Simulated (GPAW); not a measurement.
The system is ZrS2.

```xyz
3
Lattice="3.6914 0.0000 0.0000 -1.8457 3.1968 0.0000 0.0000 0.0000 6.0411" Properties=species:S:1:pos:R:3 pbc="T T T"
Zr    0.0000    0.0000    0.0000
S     0.0000    2.1312    1.4372
S     1.8457    1.0656    4.6038
```

The cell is a database's computed one.

| Quantity | Value |
| --- | --- |
| Program | GPAW 26.7.0 |
| Task | relaxation of cell and atoms |
| Functional | mBEEF |
| Potentials or basis | GPAW PAW data sets (gpaw-data 1.2.1) |
| Cutoff | 600 eV |
| Basis | pw |
| k mesh | 6 × 6 × 3 |
| Occupations | fermi-dirac, width 0.05 eV |
| Spin | no spin polarisation |

At the start: pressure -0.2 GPa; volume 23.76 Å³/atom.

Problem. How do energy, volume and symmetry change on relaxing?

Solution. Over 13 steps the energy falls by 7.8 meV/atom and the volume is 25.21 Å³/atom (+6.1 %); space group P-3m1 (No. 164, to 0.05 Å).

Step by step:
| step | energy change (eV) | largest force (eV/Å) | pressure (GPa) | volume (Å³) |
| --- | --- | --- | --- | --- |
| 1 | 0.0000 | 0.2629 | -0.17 | 71.29 |
| 2 | -0.0018 | 0.2132 | 0.06 | 71.26 |
| 3 | -0.0057 | 0.0169 | 0.89 | 71.30 |
| 4 | -0.0068 | 0.0076 | 0.91 | 71.44 |
| 5 | -0.0124 | 0.0824 | 0.58 | 72.72 |
| 6 | -0.0145 | 0.0573 | 0.14 | 73.44 |
| 7 | -0.0158 | 0.0094 | -0.24 | 73.93 |
| 8 | -0.0170 | 0.0309 | -0.48 | 74.27 |
| 9 | -0.0192 | 0.0800 | -0.70 | 74.82 |
| 10 | -0.0218 | 0.0935 | -0.65 | 75.39 |
| 11 | -0.0233 | 0.0502 | -0.30 | 75.74 |
| 12 | -0.0235 | 0.0100 | -0.06 | 75.72 |
| 13 | -0.0235 | 0.0005 | -0.01 | 75.64 |

Final structure:
```
CELL_PARAMETERS angstrom
3.70024 0.00000 0.00000
-1.85012 3.20451 0.00000
0.00000 0.00000 6.37937
ATOMIC_POSITIONS crystal
Zr 0.00000 0.00000 0.00000
S 0.33333 0.66667 0.22234
S 0.66667 0.33333 0.77766
```

Caveat: the real-space grid changes only in steps as the cell moves; the PAW data sets were made with another functional, which shifts forces and pressure a little.

Time and hardware: the mBEEF cell relaxation behind this (3 atoms in its input) needed 18 min of wall time on one thread of Intel Xeon Platinum 8488C (Sapphire Rapids). The host was shared with other jobs, which can slow a run.
